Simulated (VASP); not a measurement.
# CsBr (Pm-3m) in VASP: single point with PBEsol

Aim: the single point of CsBr with PBEsol.

Everything below comes from runs of VASP 6.6.1. Logs are shortened: lines on timing, memory, paths and dates and some standing lists are left out, and cuts for length are marked.

## (1) The structure

The structure is cubic, space group Pm-3m (No. 221). The conventional cell has a = 4.286 Å, b = 4.286 Å, c = 4.286 Å, α = 90.00°, β = 90.00°, γ = 90.00°. Cs (site symmetry m-3m) has 8 Br at 3.71 Å as nearest neighbours. Br (site symmetry m-3m) is surrounded by 8 Cs at 3.71 Å.

## (2) Single point, PBEsol

Contents of INCAR:

```
SYSTEM = CsBr
ALGO = Normal
EDIFF = 1E-6
ENCUT = 520
GGA = PS
ISIF = 2
ISMEAR = 0
LASPH = .TRUE.
LCHARG = .FALSE.
LREAL = .FALSE.
LWAVE = .FALSE.
NBANDS = 15
NELM = 60
PREC = Accurate
SIGMA = 0.01
```

Contents of KPOINTS:

```
k-points
0
G
  5 5 5
  0 0 0
```

Contents of POSCAR:

```
CsBr
1.0
    4.2860000000      0.0000000000      0.0000000000
    0.0000000000      4.2860000000      0.0000000000
    0.0000000000      0.0000000000      4.2860000000
Cs Br
1 1
Direct
    0.0000000000      0.0000000000      0.0000000000
    0.5000000000      0.5000000000      0.5000000000
```

Potentials or basis: VASP PAW PBE potentials, release 64 (Cs_sv, Br).

Run with:

```console
$ cat potpaw_PBE.64/Cs_sv/POTCAR potpaw_PBE.64/Br/POTCAR > POTCAR
$ mpirun -np 1 vasp_std > vasp.out
```

OUTCAR:

```text
SYSTEM = CsBr
   EDIFF = 1E-6
   ENCUT = 520
   GGA = PS
   ISIF = 2
   ISMEAR = 0
   LASPH = .TRUE.
   LREAL = .FALSE.
   NELM = 60
   PREC = Accurate

 ion  position               nearest neighbor table
   1  0.000  0.000  0.000-
   2  0.500  0.500  0.500-

  LATTYP: Found a simple cubic cell.
 ALAT       =     4.2860000000

  Lattice vectors:

 A1 = (   4.2860000000,   0.0000000000,   0.0000000000)
 A2 = (   0.0000000000,   4.2860000000,   0.0000000000)
 A3 = (   0.0000000000,   0.0000000000,   4.2860000000)

Analysis of symmetry for initial positions (statically):
=====================================================================
 Subroutine PRICEL returns:
 Original cell was already a primitive cell.

 Routine SETGRP: Setting up the symmetry group for a
 simple cubic supercell.

 Subroutine GETGRP returns: Found 48 space group operations
[... 9 lines left out ...]

 Routine SETGRP: Setting up the symmetry group for a
 simple cubic supercell.

 Subroutine GETGRP returns: Found 48 space group operations
[... 11 lines left out ...]
                                     Primitive cell

  volume of cell :      78.7329

  direct lattice vectors                    reciprocal lattice vectors
     4.286000000  0.000000000  0.000000000     0.233317779  0.000000000  0.000000000
     0.000000000  4.286000000  0.000000000     0.000000000  0.233317779  0.000000000
     0.000000000  0.000000000  4.286000000     0.000000000  0.000000000  0.233317779

  length of vectors
     4.286000000  4.286000000  4.286000000     0.233317779  0.233317779  0.233317779

  position of ions in fractional coordinates (direct lattice)
     0.000000000  0.000000000  0.000000000
     0.500000000  0.500000000  0.500000000

  ion indices of the primitive-cell ions
   primitive index   ion index
                 1           1
                 2           2

----------------------------------------------------------------------------------------

 KPOINTS: k-points

Automatic generation of k-mesh.
 Grid dimensions read from file:
 generate k-points for:    5    5    5

 Generating k-lattice:

  Cartesian coordinates                     Fractional coordinates (reciprocal lattice)
     0.046663556  0.000000000  0.000000000     0.200000000  0.000000000  0.000000000
     0.000000000  0.046663556  0.000000000     0.000000000  0.200000000  0.000000000
     0.000000000  0.000000000  0.046663556     0.000000000  0.000000000  0.200000000

  Length of vectors
     0.046663556  0.046663556  0.046663556

  Shift w.r.t. Gamma in fractional coordinates (k-lattice)
     0.000000000  0.000000000  0.000000000

 Subroutine IBZKPT returns following result:
 ===========================================

 Found     10 irreducible k-points:

 Following reciprocal coordinates:
            Coordinates               Weight
  0.000000  0.000000  0.000000      1.000000
  0.200000  0.000000  0.000000      6.000000
  0.400000  0.000000  0.000000      6.000000
  0.200000  0.200000  0.000000     12.000000
  0.400000  0.200000  0.000000     24.000000
  0.400000  0.400000  0.000000     12.000000
  0.200000  0.200000  0.200000      8.000000
  0.400000  0.200000  0.200000     24.000000
  0.400000  0.400000  0.200000     24.000000
  0.400000  0.400000  0.400000      8.000000
   k-points           NKPTS =     10   k-points in BZ     NKDIM =     10   number of bands    NBANDS=     15
   number of dos      NEDOS =    301   number of ions     NIONS =      2
   total plane-waves  NPLWV =  32768
   dimension x,y,z NGX =    32 NGY =   32 NGZ =   32
   dimension x,y,z NGXF=    64 NGYF=   64 NGZF=   64
   ions per type =               1   1
   NGX,Y,Z   is equivalent  to a cutoff of  12.41, 12.41, 12.41 a.u.
   NGXF,Y,Z  is equivalent  to a cutoff of  24.82, 24.82, 24.82 a.u.
 SYSTEM =  CsBr
   PREC   = accura    normal or accurate (medium, high low for compatibility)
   ISTART =      0    job   : 0-new  1-cont  2-samecut
   ICHARG =      2    charge: 1-file 2-atom 10-const
   ISPIN  =      1    spin polarized calculation?
   LNONCOLLINEAR =      F non collinear calculations
   LSORBIT =      F    spin-orbit coupling
   LASPH  =      T    aspherical Exc in radial PAW
   ENCUT  =  520.0 eV  38.22 Ry    6.18 a.u.   7.97  7.97  7.97*2*pi/ulx,y,z
   NELM   =     60;   NELMIN=  2; NELMDL= -5     # of ELM steps
   EDIFF  = 0.1E-05   stopping-criterion for ELM
   LREAL  =      F    real-space projection
   EDIFFG = 0.1E-04   stopping-criterion for IOM
   NSW    =      0    number of steps for IOM
   IBRION =     -1    ionic relax: 0-MD 1-quasi-New 2-CG
   NFREE  =      0    steps in history (QN), initial steepest desc. (CG)
   ISIF   =      2    stress and relaxation
   ISYM   =      2    0-nonsym 1-usesym 2-fastsym
   POTIM  = 0.5000    time-step for ionic-motion
   TEBEG  =    0.0;   TEEND  =   0.0 temperature during run
   PSTRESS=    0.0 pullay stress
   NELECT =      16.0000    total number of electrons
   NUPDOWN=      -1.0000    fix difference up-down
   EMIN   =  10.00;   EMAX   =-10.00  energy-range for DOS
   EFERMI =   0.00;   METHOD = LEGACY
   ISMEAR =     0;   SIGMA  =   0.01  broadening in eV -4-tet -1-fermi 0-gaus
   EFERMI_NEDOS =   21; number of points for ismear=-14 and -15
   IALGO  =     38    algorithm
   IMIX   =      4    mixing-type and parameters
     AMIX     =   0.40;   BMIX     =  1.00
     AMIX_MAG =   1.60;   BMIX_MAG =  1.00
  volume/ion in A,a.u.               =      39.37       265.66
  Fermi-wavevector in a.u.,A,eV,Ry     =   0.962489  1.818841 12.604247  0.926386
  Thomas-Fermi vector in A             =   2.091953
   LORBIT       =      0    0 simple, 1 ext, 2 COOP (PROOUT), +10 PAW based schemes
   GGA     = PS    functional components
   LHFCALC =     F    Hartree Fock is set to
   AEXX    =    0.0000 exact exchange contribution
   IVDW    =     0    specifies the selected vdW correction
   LEPSILON=     F    determine dielectric tensor
   LRPA    =     F    only Hartree local field effects (RPA)
 non-spin polarized calculation
 Gauss-broadening in eV      SIGMA  =   0.01
  energy-cutoff  :      520.00
  volume of cell :       78.73
 maximum number of plane-waves:      2146
 NGX is ok and might be reduce to    32
   NGX = 15   NGY = 15   NGZ = 15

 number of electron      15.9999999 magnetization

 Free energy of the ion-electron system (eV)
  ---------------------------------------------------
  ext. energy  EPLUGINS =         0.00000000
  ---------------------------------------------------
  free energy    TOTEN  =        -6.34467121 eV

  energy without entropy =       -6.34467121  energy(sigma->0) =       -6.34467121

 E-fermi :  -0.3644     XC(G=0):  -8.2776

 val. band max:       -0.4113984334   @ k =   0.0000   0.0000   0.0000
 cond. band min:       3.9148002010   @ k =   0.0000   0.0000   0.0000
 fundamental gap:      4.3261986345
 Fermi energy:        -0.3643887937

 k-point     1 :       0.0000    0.0000    0.0000
  band No.  band energies     occupation
      1     -20.1631      2.00000
      2     -12.7950      2.00000
      3      -6.7382      2.00000
      4      -6.7382      2.00000
      5      -6.7382      2.00000
      6      -0.4114      2.00000
      7      -0.4114      2.00000
      8      -0.4114      2.00000
      9       3.9148      0.00000
     10       4.3891      0.00000
     11       4.3891      0.00000
     12       8.6935      0.00000
     13       8.6935      0.00000
     14       8.6935      0.00000
     15      11.6250      0.00000

 k-point     2 :       0.2000    0.0000    0.0000
  band No.  band energies     occupation
      1     -20.1443      2.00000
      2     -12.8002      2.00000
      3      -6.8866      2.00000
      4      -6.7009      2.00000
      5      -6.7009      2.00000
      6      -0.9823      2.00000
      7      -0.4848      2.00000
      8      -0.4848      2.00000
      9       4.6466      0.00000
     10       4.8331      0.00000
     11       5.2515      0.00000
     12       8.4920      0.00000
     13       8.4920      0.00000
     14       8.8981      0.00000
     15       9.8381      0.00000

 k-point     3 :       0.4000    0.0000    0.0000
  band No.  band energies     occupation
      1     -20.1135      2.00000
      2     -12.8110      2.00000
      3      -7.0985      2.00000
      4      -6.6385      2.00000
      5      -6.6385      2.00000
      6      -1.6777      2.00000
      7      -0.6086      2.00000
      8      -0.6086      2.00000
      9       5.2623      0.00000
     10       6.4368      0.00000
     11       6.8862      0.00000
     12       8.0780      0.00000
     13       8.4151      0.00000
     14       8.4151      0.00000
     15       9.3354      0.00000

 k-point     4 :       0.2000    0.2000    0.0000
  band No.  band energies     occupation
      1     -20.1264      2.00000
      2     -12.7898      2.00000
      3      -6.9611      2.00000
      4      -6.8151      2.00000
      5      -6.6682      2.00000
      6      -1.1083      2.00000
      7      -0.6715      2.00000
      8      -0.5074      2.00000
      9       5.0873      0.00000
     10       5.2832      0.00000
     11       5.7918      0.00000
     12       7.8062      0.00000
     13       8.1391      0.00000
     14       9.0969      0.00000
     15      10.2558      0.00000

 k-point     5 :       0.4000    0.2000    0.0000
  band No.  band energies     occupation
      1     -20.0971      2.00000
      2     -12.7746      2.00000
      3      -7.1669      2.00000
      4      -6.8899      2.00000
      5      -6.6139      2.00000
      6      -1.4409      2.00000
      7      -0.7700      2.00000
      8      -0.5504      2.00000
      9       5.4159      0.00000
     10       5.9592      0.00000
     11       7.0044      0.00000
     12       7.5852      0.00000
     13       8.2290      0.00000
     14       8.3938      0.00000
     15       9.4817      0.00000

 k-point     6 :       0.4000    0.4000    0.0000
  band No.  band energies     occupation
      1     -20.0704      2.00000
      2     -12.7141      2.00000
      3      -7.2921      2.00000
      4      -7.2395      2.00000
      5      -6.5733      2.00000
      6      -1.1096      2.00000
      7      -0.9573      2.00000
      8      -0.4521      2.00000
      9       4.9211      0.00000
     10       5.2417      0.00000
     11       6.8772      0.00000
     12       7.1282      0.00000
     13       8.9473      0.00000
     14       9.3925      0.00000
     15      10.7104      0.00000

 k-point     7 :       0.2000    0.2000    0.2000
  band No.  band energies     occupation
      1     -20.1093      2.00000
      2     -12.7709      2.00000
      3      -6.9138      2.00000
      4      -6.9138      2.00000
      5      -6.8037      2.00000
      6      -0.9955      2.00000
      7      -0.7887      2.00000
      8      -0.7887      2.00000
      9       5.8428      0.00000
     10       5.9231      0.00000
     11       5.9231      0.00000
     12       7.6085      0.00000
     13       7.6085      0.00000
     14       7.8462      0.00000
     15      11.3847      0.00000

 k-point     8 :       0.4000    0.2000    0.2000
  band No.  band energies     occupation
      1     -20.0812      2.00000
      2     -12.7409      2.00000
      3      -7.1822      2.00000
      4      -6.8839      2.00000
      5      -6.8338      2.00000
      6      -1.3118      2.00000
      7      -0.9833      2.00000
      8      -0.6537      2.00000
      9       6.0699      0.00000
     10       6.1722      0.00000
     11       6.4596      0.00000
     12       7.5145      0.00000
     13       7.9396      0.00000
     14       8.2982      0.00000
     15      10.6009      0.00000

 k-point     9 :       0.4000    0.4000    0.2000
  band No.  band energies     occupation
      1     -20.0551      2.00000
      2     -12.6848      2.00000
      3      -7.2305      2.00000
      4      -7.2033      2.00000
      5      -6.7988      2.00000
      6      -1.2494      2.00000
      7      -1.1625      2.00000
      8      -0.8312      2.00000
      9       5.7985      0.00000
     10       5.9598      0.00000
     11       7.0148      0.00000
     12       7.2345      0.00000
     13       8.8544      0.00000
     14       9.0660      0.00000
     15      11.2219      0.00000

 k-point    10 :       0.4000    0.4000    0.4000
  band No.  band energies     occupation
      1     -20.0301      2.00000
      2     -12.6364      2.00000
      3      -7.1505      2.00000
      4      -7.1249      2.00000
      5      -7.1249      2.00000
      6      -1.4885      2.00000
      7      -1.4885      2.00000
      8      -1.3250      2.00000
      9       6.7540      0.00000
     10       7.5178      0.00000
     11       7.5178      0.00000
     12       8.3436      0.00000
     13       8.3436      0.00000
     14       8.3786      0.00000
     15      11.4514      0.00000

------------------------ aborting loop because EDIFF is reached ----------------------------------------

  FORCE on cell =-STRESS in cart. coord.  units (eV):
  Direction    XX          YY          ZZ          XY          YZ          ZX
  --------------------------------------------------------------------------------------
  -------------------------------------------------------------------------------------
  Total       -0.1945331     -0.1945331     -0.1945331      0.0000000     -0.0000000      0.0000000
  in kB       -3.9586538     -3.9586538     -3.9586538      0.0000000     -0.0000000      0.0000000
  external PRESSURE =      -3.9586538 kB  Pullay stress =       0.0000000 kB

 VOLUME and BASIS-vectors are now :
 -----------------------------------------------------------------------------
  energy-cutoff  :      520.00
  volume of cell :       78.73
      direct lattice vectors                 reciprocal lattice vectors
     4.286000000  0.000000000  0.000000000     0.233317779  0.000000000  0.000000000
     0.000000000  4.286000000  0.000000000     0.000000000  0.233317779  0.000000000
     0.000000000  0.000000000  4.286000000     0.000000000  0.000000000  0.233317779

 POSITION                                       TOTAL-FORCE (eV/Angst)
 -----------------------------------------------------------------------------------
      0.00000      0.00000      0.00000         0.000000      0.000000      0.000000
      2.14300      2.14300      2.14300         0.000000      0.000000      0.000000
 -----------------------------------------------------------------------------------
    total drift:                                0.000000      0.000000     -0.000000

  FREE ENERGIE OF THE ION-ELECTRON SYSTEM (eV)
  ---------------------------------------------------
  free  energy   TOTEN  =        -6.3446712101 eV

  energy  without entropy=       -6.3446712101  energy(sigma->0) =       -6.34467121
```

Run time: 4.2 s. Hardware: 1 thread of Intel Xeon 6975P-C (Granite Rapids), shared host; peak memory 0.17 GiB.

Results:

| Item | Value |
| --- | --- |
| Free energy | -6.3447 eV |
| Pressure | -0.4 GPa |
| Band gap on the k mesh | 4.33 eV, direct |

Caveat: the PAW data sets were made with another functional, which shifts forces and pressure a little; spin-orbit coupling is left out, which moves the levels of the heavy elements.
